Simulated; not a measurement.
# TiPd (Pm-3m): relaxation of cell and atoms with PBEsol+D4

Aim: the relaxation of cell and atoms of TiPd with PBEsol+D4.

Everything below comes from runs of the program. Logs are shortened: lines on timing, memory, paths and dates and some standing lists are left out, and cuts for length are marked.

### Step 1. Starting point

It takes space group Pm-3m (No. 221, cubic). The conventional cell has a = 3.180 Å, b = 3.180 Å, c = 3.180 Å, α = 90.00°, β = 90.00°, γ = 90.00°. Pd (site symmetry m-3m) is surrounded by 8 Ti at 2.75 Å. Ti (site symmetry m-3m) is surrounded by 8 Pd at 2.75 Å.

### Step 2. Relaxation of cell and atoms, PBEsol+D4

input.yaml

```yaml
crystal:
  lattice:
    - [3.18, 0.0, 0.0]
    - [0.0, 3.18, 0.0]
    - [0.0, 0.0, 3.18]
  atoms:
    - { symbol: Pd, position: [0.0, 0.0, 0.0] }
    - { symbol: Ti, position: [0.5, 0.5, 0.5] }
hamiltonian:
  xc: pbesol
  pseudopotentials: { kind: paw }
  dispersion: d4
kpoints:
  mp_grid: { grid: [8, 8, 8] }
scf:
  occupations: { method: fermi_dirac, width: 0.05 }
output:
  forces: true
  stress: true
  eigenvalues: true
relax:
  f_tol: 0.01
  max_steps: 40
  cell: { stress_tol: 0.05 }
```

Potentials or basis: built-in PAW.

Started as:

```bash
dft run input.yaml --threads 2 --pin off --max-ram 5632MiB --backend cpu --events-out ev --progress --plain --runs-dir out
```

Log:

```text
Warning: RAYON_NUM_THREADS=2 ignored (pool sized by the plan → 2); use --threads N
Engine: dft, aarch64-unknown-linux-gnu
Pseudopotentials: kind: paw
Pseudopotential: Pd, paw, valence charge 18, recommended cutoff 420 eV (normal), Pd.paw
Pseudopotential: Ti, paw, valence charge 12, recommended cutoff 420 eV (normal), Ti.paw
Functional definition: PBEsol
  exchange = pbesol_x
  correlation = pbesol_c
Crystal: 2 atoms, lattice volume = 32.157 Å³
Basis set: ecut = 420 eV, 619 PW (Γ), exchange–correlation on 48×48×48 points (8 copies of the dense FFT grid, shifted against one another)
Bands: 19, of which v1, the nominal top of the filled ones, is band 15 counted from 1 (14 counted from 0)
Symmetry: 48 space group operations
Space group: Pm-3m (ITA 221), of the structure as read, at distance tolerance 3.2e-5 Å
k-points: 35 of 512
Non-local potential: Pd, projectors of the file, l = 0: 2, l = 1: 2, l = 2: 2, l = 3: 1
Non-local potential: Ti, projectors of the file, l = 0: 3, l = 1: 2, l = 2: 3, l = 3: 1
PAW form: soft (Blöchl's): semilocal exchange-correlation on the pseudo side does not see the compensation charge
PAW frozen core: Pd, regenerated for the run's functional, and the local potential with it (the file was generated under x = pbe(κ = 0.804, μ = 0.2195149727645171), c = pbe(β = 0.06672455060314922))
PAW frozen core: Ti, regenerated for the run's functional, and the local potential with it (the file was generated under x = pbe(κ = 0.804, μ = 0.2195149727645171), c = pbe(β = 0.06672455060314922))
PAW one-centre angular grid: Pd, 590 points (default); XC on 64 Gauss nodes
PAW one-centre angular grid: Ti, 590 points (default); XC on 64 Gauss nodes
Initial density: superposition of atomic densities (neutral atoms: chi_scale 0, normalization atom), corrected by the library's trained network
Initial wavefunctions: pseudopotential atomic-orbital guess
Functional: x = pbesol(κ = 0.804, μ = 0.12345679012345678), c = pbesol(β = 0.046)
SCF iter   1: F=—  HF=-9381.861043 eV  |F-HF|=—  |Δ(HF+E_count)|=         —  Δρ=9.73e-3  dr2=2.88e-2  ethr=1.77e-3  ⟨swp⟩=4.9  Hψ=2682  notcnv=0
preconditioner: auto → none  [metal: Δε(μ)=0.054 eV  Ē_g=4.539 eV  σ=0.050 eV  W_gap=0.26  n_scr=6 (ndim 8)  ℏωp=24.5 eV  f_vac=0.000  D(μ)=3.49/eV (n_scr^D=56)  sad-step TF]
SCF iter   2: F=—  HF=-9381.855178 eV  |F-HF|=—  |Δ(HF+E_count)|=   5.87e-3  Δρ=3.76e-3  dr2=4.45e-3  ethr=9.60e-5  ⟨swp⟩=2.5  Hψ=1206  notcnv=0
SCF iter   3: F=—  HF=-9381.853926 eV  |F-HF|=—  |Δ(HF+E_count)|=   1.25e-3  Δρ=4.07e-4  dr2=4.11e-5  ethr=1.48e-5  ⟨swp⟩=2.0  Hψ=1032  notcnv=0
SCF iter   4: F=—  HF=-9381.853912 eV  |F-HF|=—  |Δ(HF+E_count)|=   1.42e-5  Δρ=6.67e-5  dr2=7.97e-7  ethr=1.37e-7  ⟨swp⟩=2.5  Hψ=1108  notcnv=0
iter 5 did not close the SCF: its close was put off for the readings that it lacked (scf_convergence_deferred on its scf_iter line)
SCF iter   5: F=-9381.853912 eV  HF=-9381.853912 eV  |F-HF|=7.23e-9  |Δ(HF+E_count)|=   2.17e-7  Δρ=1.10e-5  dr2=3.26e-8  ethr=2.66e-9  ⟨swp⟩=2.0  Hψ=1112  notcnv=0
[... 66 lines left out ...]
SCF iter   5: F=-9381.902877 eV  HF=-9381.902877 eV  |F-HF|=3.64e-12  |Δ(HF+E_count)|=  1.89e-10  Δρ=2.01e-7  dr2=7.80e-12  ethr=1.00e-12  ⟨swp⟩=1.1  Hψ=711  notcnv=0
SCF iter   6: F=-9381.902877 eV  HF=-9381.902877 eV  |F-HF|=3.64e-12  |Δ(HF+E_count)|=    0.00e0  Δρ=1.07e-8  dr2=1.08e-14  ethr=1.00e-12  ⟨swp⟩=3.4  Hψ=2548  notcnv=0
SCF 6 converged in 6 iterations: F = -9381.902877 eV  dr2 = 1.08e-14
relax step   6: F+E_penalty+E_count = -9381.90287683 eV  Δ(F+E_penalty+E_count) = +4.046e-4 eV  max|allowed force component| = 9.992e-30 eV/Å  Δτ_max = 0.0000 Å  P = +0.019 GPa  Ω = 30.418 Å³  stress off target by 1.91e-2 GPa  SCF on the basis re-selected at this cell (its energy is not comparable with the rows above)  (6 SCF iters)
basis re-selected at this cell: Δ(F+E_penalty+E_count) = +4.046e-4 eV, ΔP = +0.018 GPa vs the last step (what re-selecting the basis moved, of the pressure what is left beyond the Pulay correction that the steps carried, after the strain that the cell walked since its last selection, with what the two solves' SCF thresholds leave and, on support functions, any second-order correction that the steps lacked; it is no measure of the basis error at this ecutwfc). This SCF's stress stands 1.91e-2 GPa from its target on what of the cell is left free (relax.cell.stress_tol is 5.00e-2 GPa) and its largest allowed force component is 9.99e-30 eV/Å (relax.f_tol is 1.00e-2 eV/Å): within both
SCF converged after 6 iterations
Free energy (F): -9381.902877 eV
Harris-Foulkes:  -9381.902877 eV  (|F-HF|=3.64e-12)
Internal energy: -9381.874259 eV  (E = F + TS)
E sigma→0 (E₀):  -9381.888568 eV
Entropy (-TS):   -0.028618 eV (-14.309 meV/atom)
Fermi energy:    17.973010 eV
--- Per-component energies (eV) ---
  E_band       = -300.301240
  E_kinetic    = 787.289865
  E_local      = -2642.534410  (includes V_loc(G=0)·N_el)
  E_nonlocal   = 225.861901
  E_hartree    = 1081.408653
  E_xc         = -266.028997
  E_vxc        = -334.850958  (∫ρ·V_xc dr)
  E_paw        = -4706.257435  (= ΣΔE_a)
  E_vpaw       = -498.885286  (= ΣTr[D̂ρ^β])
  E_aug_tail   = 0.000341  (compensation charges beyond the density's cutoff)
  E_ewald      = -3861.661782
  E_disp       = -0.394303  (pairwise vdW)
  E_core_change = 0.441908  (= ΣΔE_core)
  E_smearing   = -0.028618  (= −TS)
  E_closure    = 0.000000  (closes the sum)
  Σ components = -9381.902877   (vs F -9381.902877, Δ=0.00e0)
--- Forces (eV/Å), atoms counted from 1 ---
  atom   1  Pd     0.00000000     0.00000000     0.00000000
  atom   2  Ti     0.00000000    -0.00000000     0.00000000
  max |Σ_I F_I| component: 2.00e-29 eV/Å
--- Stress (GPa, compression-positive) ---
        0.019102       0.000000      -0.000000
        0.000000       0.019102       0.000000
       -0.000000       0.000000       0.019102
  P = ⅓ Tr σ = 0.0191 GPa (0.191 kbar)
--- Band table (eV; the first three rows and the last of 35) ---
  k-point 0: bands = ["-67.2141", "-39.1976", "-32.9306", "-32.9306", "-32.9306", "-15.4540", "-15.4540", "-15.4540", "10.3778", "12.5128", "12.5128", "14.8084", "14.8084", "14.8084", "18.4796", "18.4796", "20.2948", "20.2948", "20.2948"]
  k-point 1: bands = ["-67.2137", "-39.1956", "-32.9376", "-32.9298", "-32.9298", "-15.4840", "-15.4527", "-15.4527", "10.6722", "12.6237", "12.6898", "14.7581", "14.7581", "14.8645", "18.2946", "18.5419", "19.9042", "19.9042", "20.2016"]
  k-point 2: bands = ["-67.2126", "-39.1908", "-32.9544", "-32.9279", "-32.9279", "-15.5558", "-15.4496", "-15.4496", "11.4784", "12.9228", "13.1617", "14.6418", "14.6418", "15.0076", "17.8176", "18.5885", "19.1630", "19.1630", "19.9697"]
  k-point 34: bands = ["-67.2048", "-39.1447", "-32.9745", "-32.9745", "-32.9745", "-15.6127", "-15.6127", "-15.6127", "13.3847", "13.3847", "13.3847", "16.0368", "16.0368", "16.1636", "16.1636", "16.1636", "20.4972", "20.4972", "25.0803"]
--- Relaxed structure (5 steps of the walk, 4 accepted, 1 SCFs on fresh bases) ---
  F+E_penalty+E_count = -9381.90287683 eV   max|allowed force component| = 9.992e-30 eV/Å   (the final SCF, on the basis selected at the relaxed cell)
  cell:  # Å, volume = 30.4184 Å³
    - [3.1216101055451135, -1.9359608295142526e-34, -5.797851603415741e-34]
    - [-2.577937477643331e-34, 3.1216101055451135, 0.0]
    - [4.634268928681786e-34, 0.0, 3.1216101055451135]
  atoms:
    - { symbol: Pd, position: [-5.163983137989449e-47, -9.180414467536798e-48, -4.016431329547349e-48] }
    - { symbol: Ti, position: [0.5, 0.5, 0.5] }
```

It took 4.5 s on 2 threads of Arm Neoverse V2, shared host; peak memory 0.31 GiB.

What came out:

| Item | Value |
| --- | --- |
| Free energy | -9381.9029 eV |
| Relaxed volume | 15.21 Å³/atom |
| Relaxed cell | a = 3.122 Å, b = 3.122 Å, c = 3.122 Å, α = 90.00°, β = 90.00°, γ = 90.00° |
| Space group after relaxing (to 0.05 Å) | Pm-3m (No. 221) |
| Energy gained by relaxing | 24.5 meV/atom |
| Ionic steps | 5 |
| Pressure after relaxing | 0.0 GPa |
| Band gap on the k mesh | none (metal or under the smearing width) |

Step by step:
```csv
step,energy change (eV),largest force (eV/Å),volume (Å³)
1,0.0000,0.0000,32.16
2,-0.0488,0.0000,30.60
3,-0.0494,0.0000,30.40
4,-0.0494,0.0000,30.42
5,-0.0490,0.0000,30.42
```

Final structure:
```
CELL_PARAMETERS angstrom
3.12161 0.00000 0.00000
0.00000 3.12161 0.00000
0.00000 0.00000 3.12161
ATOMIC_POSITIONS crystal
Pd 0.00000 0.00000 0.00000
Ti 0.50000 0.50000 0.50000
```

Caveat: the plane-wave basis is chosen anew once the cell has moved, so the energies of steps on either side of that aren't comparable; pairwise dispersion overbinds metals, which lowers pressure and volume; the PAW data sets come from PBE, with cores solved anew for the run's functional, which leaves a small shift of forces and pressure.
